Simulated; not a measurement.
## ZrS2: comparing deformations

Level of theory: DFT PBE+D3(BJ), scalar-relativistic, plane waves, PAW. Cutoff 420 eV, Γ-centred 12×12×6 k-points, Gaussian smearing of 0.05 eV. No spin polarisation. Energies are free energies at this smearing, counted from the undisturbed cell; pressure is positive in compression.

Zero of the scan (relaxed at this level):

```
CELL_PARAMETERS angstrom
3.63502 0.00000 0.00000
-1.81751 3.14802 0.00000
0.00000 0.00000 5.72275
ATOMIC_POSITIONS crystal
Zr 0.00000 0.00000 0.00000
S 0.33333 0.66667 0.25525
S 0.66667 0.33333 0.74475
```

The cell is strained by ε times a Voigt pattern (xx, yy, zz, yz, xz, xy; engineering shear) with fractional coordinates fixed. τ = (1/V0) dE/dε comes from the stress tensor. Of each scan, only the three points used here are listed.

| pattern | ε | τ (GPa) |
| --- | --- | --- |
| (1, 0, 0, 0, 0, 0) | -0.0250 | -4.97 |
| (1, 0, 0, 0, 0, 0) | 0.0000 | 0.03 |
| (1, 0, 0, 0, 0, 0) | 0.0250 | 4.27 |
| (1, 1, 0, 0, 0, 0) | -0.0250 | -13.07 |
| (1, 1, 0, 0, 0, 0) | 0.0000 | 0.07 |
| (1, 1, 0, 0, 0, 0) | 0.0250 | 11.16 |
| (0, 0, 1, 0, 0, 0) | -0.0250 | -3.49 |
| (0, 0, 1, 0, 0, 0) | 0.0000 | 0.04 |
| (0, 0, 1, 0, 0, 0) | 0.0250 | 3.33 |

Q: Which constants do the scans give, and which deformation costs least for the same size of strain tensor?

A: The slope dτ/dε at zero (parabola through three points) is pᵀCp: (1, 0, 0, 0, 0, 0) gives C11 = 185 GPa; (1, 1, 0, 0, 0, 0) gives C11 + C22 + 2 C12 = 485 GPa; (0, 0, 1, 0, 0, 0) gives C33 = 136 GPa. The size of the strain tensor, ε:ε, is ε² times 1.0, 2.0, 1.0. Per unit of it the stiffnesses are 185, 242, 136 GPa, so (0, 0, 1, 0, 0, 0) is the softest of these: at ε:ε = (1 %)² the quadratic term costs 0.93 meV/atom against 1.65 for the stiffest. These are clamped-ion values.

Forces appear on the atoms along this scan, and letting them relax would lower the energy and soften the response. The gap closes along the scan, which can put kinks into the curve.

Run times: 43 of the runs behind this (PBE+D3(BJ) single point; inputs of 3 atoms) took 2.1 to 27 s of wall time each (median 3.3 s), on 1 to 2 threads of AMD EPYC 7R43 (Zen 3). Launch command of the longest: `dft run input.yaml --threads 1 --pin off --max-ram 2560MiB --backend cpu --events-out ev --progress --plain --runs-dir out`. The hosts were shared, and the program was a development build.
